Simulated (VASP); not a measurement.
FeI2:

```
I Fe
1.0
     4.04000    0.00000    0.00000
    -2.02000    3.49874    0.00000
     0.00000    0.00000    6.75000
I Fe
2 1
Direct
  0.66667 0.33333 0.75000
  0.33333 0.66667 0.25000
  0.00000 0.00000 0.00000
```

* Program: VASP 6.6.1
* Task: relaxation of cell and atoms
* Functional: PBE
* Dispersion: D3(BJ)
* Potentials or basis: VASP PAW PBE potentials, release 64 (I, Fe)
* Cutoff: 600 eV
* k mesh: 8 × 8 × 4
* Occupations: fermi-dirac, width 0.05 eV
* Spin: collinear spin, ferromagnetic start
* Starting moments: [0.0, 0.0, 3.0] μB

At the start: pressure -3.0 GPa; volume 31.80 Å³/atom.

Task: Where does the relaxation end?

Result: Over 21 steps the energy falls by 27.5 meV/atom and the volume is 30.28 Å³/atom (-4.8 %); space group P-3m1 (No. 164, to 0.05 Å); moment 4.00 μB per cell.

Step by step:
```tsv
step	energy change (eV)	largest force (eV/Å)	pressure (GPa)	volume (Å³)
1	0.0000	0.5815	-3.01	95.41
2	0.0668	0.3691	2.93	87.40
3	-0.0733	0.2740	-1.29	91.01
4	-0.0813	0.0455	0.07	89.81
5	-0.0811	0.0951	-0.22	89.92
6	-0.0815	0.0648	-0.07	89.97
7	-0.0818	0.0540	0.52	90.12
8	-0.0820	0.0242	0.32	90.19
9	-0.0821	0.0253	0.00	90.34
10	-0.0821	0.0331	-0.05	90.37
11	-0.0821	0.0349	-0.06	90.38
12	-0.0821	0.0386	-0.09	90.39
13	-0.0821	0.0363	-0.08	90.38
14	-0.0822	0.0351	-0.07	90.39
15	-0.0822	0.0321	-0.06	90.42
16	-0.0823	0.0261	-0.05	90.47
17	-0.0824	0.0143	0.01	90.58
18	-0.0824	0.0107	0.05	90.80
19	-0.0824	0.0193	-0.14	90.93
20	-0.0824	0.0001	-0.01	90.84
21	-0.0824	0.0015	-0.01	90.85
```

Final structure:
```
CELL_PARAMETERS angstrom
3.96704 0.00000 0.00000
-1.98352 3.43556 0.00000
0.00000 0.00000 6.66562
ATOMIC_POSITIONS crystal
I 0.66667 0.33333 0.75575
I 0.33333 0.66667 0.24425
Fe 0.00000 0.00000 0.00000
```

Run time: the PBE+D3(BJ) cell relaxation behind this (3 atoms in its input) took 23 min of wall time on one MPI rank of Intel Xeon Platinum 8488C (Sapphire Rapids). Command: `mpirun -np 1 vasp_std > vasp.out`. The host was shared, so the time is rough.
